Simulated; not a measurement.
**Contact densities of CsH against volume**

```
Cs H
1.0
     0.00000    3.18800    3.18800
     3.18800    0.00000    3.18800
     3.18800    3.18800    0.00000
Cs H
1 1
Direct
  0.00000 0.00000 0.00000
  0.50000 0.50000 0.50000
```

Atoms are numbered in the order listed.

Conventional cell: a = 6.376 Å, b = 6.376 Å, c = 6.376 Å, α = 90.00°, β = 90.00°, γ = 90.00°. Cs (atom 1) has 6 H at 3.19 Å as nearest neighbours. H (atom 2) is surrounded by 6 Cs at 3.19 Å.

The cell is COD entry 9008622, as deposited and not checked against the literature; nothing was relaxed.

Spin–orbit coupling is left out, though it moves levels of the heavy atoms by tenths of an eV or more.

The calculation used DFT, PBE, all-electron PAW with datasets made for the crystal, scalar-relativistic.

Numerical set-up: a Γ-centred 8×8×8 k mesh, Fermi–Dirac smearing of 0.03 eV, cutoff 180 eV (chosen by the program for this cell), no spin polarisation.

The contact density is the mean electron density over the nuclear volume; its changes follow the s electrons' response to bonding and compression. Changes below are taken from the unscaled cell, where it is 1.90031e+06 e/Å³ at Cs1, 2.57639 e/Å³ at H2.

| V/V(cell) | P (GPa) | Δρ(0) Cs1 (e/Å³) | Δρ(0) H2 (e/Å³) |
| --- | --- | --- | --- |
| 0.9500 | 0.8 | ? | 0.03 |
| 1.0000 | 0.3 | 0.00 | 0.00 |
| 1.0500 | -0.2 | ? | -0.02 |

Question: Fill in "Δρ(0) Cs1 (e/Å³)" for the row "0.9500".

Answer: 1.07.

Question: Fill in "Δρ(0) Cs1 (e/Å³)" for the row "1.0500".

Answer: -0.95.

The datasets are made afresh for each cell, so very small changes are uncertain. Scalar relativity leaves out the p1/2 density at heavy nuclei.

Time and hardware: 3 timed runs behind this (inputs of 2 atoms) took 3 to 6.6 s of wall time each, on one thread of Arm Neoverse V1. Launch command: `dft run input.yaml --threads 1 --pin off --max-ram 2048MiB --backend cpu --events-out ev --progress --plain --runs-dir out`. The hosts were shared, and the program was a development build.
